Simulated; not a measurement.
## CuF2: relaxation of cell and atoms with PBEsol+D4

The system is CuF2.

```
CELL_PARAMETERS angstrom
3.32000 0.00000 0.00000
0.00000 4.54000 0.00000
-2.78687 0.00000 4.55893
ATOMIC_POSITIONS crystal
Cu 0.00000 0.50000 0.50000
Cu 0.00000 0.00000 0.00000
F 0.25600 0.20000 0.80000
F 0.74400 0.70000 0.70000
F 0.74400 0.80000 0.20000
F 0.25600 0.30000 0.30000
```

```yaml
Program: an electronic-structure code
Task: relaxation of cell and atoms
Functional: PBEsol
Dispersion: D4
Potentials_or_basis: built-in PAW
Cutoff: "420 eV (not typed: the program's choice for these potentials)"
k_mesh: 9 × 6 × 6
Occupations: fermi-dirac, width 0.05 eV
Spin: no spin polarisation
```

| Item | Value |
| --- | --- |
| Relaxed volume | 11.17 Å³/atom |
| Relaxed cell | a = 3.184 Å, b = 4.598 Å, c = 5.355 Å, α = 90.00°, β = 121.22°, γ = 90.00° |
| Space group after relaxing (to 0.05 Å) | P2_1/c (No. 14) |
| Energy gained by relaxing | 5.6 meV/atom |
| Ionic steps | 11 |
| Pressure after relaxing | 0.0 GPa |
| Band gap on the k mesh | none (metal or under the smearing width) |

Step by step:
| step | energy change (eV) | largest force (eV/Å) | volume (Å³) |
| --- | --- | --- | --- |
| 1 | 0.0000 | 0.2274 | 68.72 |
| 2 | -0.0185 | 0.1686 | 68.25 |
| 3 | -0.0356 | 0.0351 | 67.51 |
| 4 | -0.0363 | 0.0110 | 67.45 |
| 5 | -0.0377 | 0.0074 | 67.20 |
| 6 | -0.0371 | 0.0010 | 67.33 |
| 7 | -0.0330 | 0.0010 | 67.33 |
| 8 | -0.0349 | 0.0006 | 67.07 |
| 9 | -0.0337 | 0.0006 | 67.07 |
| 10 | -0.0340 | 0.0002 | 67.03 |
| 11 | -0.0338 | 0.0002 | 67.03 |

Final structure:
```
CELL_PARAMETERS angstrom
3.18344 0.00000 -0.03673
0.00000 4.59828 0.00000
-2.72267 0.00000 4.61065
ATOMIC_POSITIONS crystal
Cu 0.00000 0.50000 0.50000
Cu 0.00000 0.00000 0.00000
F 0.25425 0.20652 0.79358
F 0.74575 0.70652 0.70642
F 0.74575 0.79348 0.20642
F 0.25425 0.29348 0.29358
```

Levels at points of the mesh, in eV from the Fermi level:
```
             k point  band 31  band 32  band 33  band 34  band 35  band 36
  (0.00, 0.00, 0.00)    -0.82    -0.17    -0.05     0.78     3.18     8.72
 (0.00, 0.00, -0.50)    -0.42    -0.42    -0.05    -0.05     5.78     5.78
 (0.00, -0.50, 0.00)    -0.45    -0.45     0.00     0.00     5.77     5.77
(0.00, -0.50, -0.50)    -0.66    -0.66    -0.01    -0.01     7.11     7.11
```

Wall time 2.1 min on 2 threads of AMD EPYC 7R43 64-Core Processor (Zen 3) (shared host), peak memory 0.58 GiB.

Caveat: the plane-wave basis is chosen anew once the cell has moved, so the energies of steps on either side of that aren't comparable; the pressure holds a Pulay correction of +0.8 GPa for the finite cutoff; the run has no spin polarisation; semilocal functionals often make such compounds metallic where correlation or magnetic order opens a gap, which also shifts bond lengths; pairwise dispersion overbinds metals, which lowers pressure and volume; the PAW data sets come from PBE, with cores solved anew for the run's functional, which leaves a small shift of forces and pressure. With open d or f shells a metallic result of PBEsol can be an artefact of self-interaction; +U or a hybrid may open a gap.
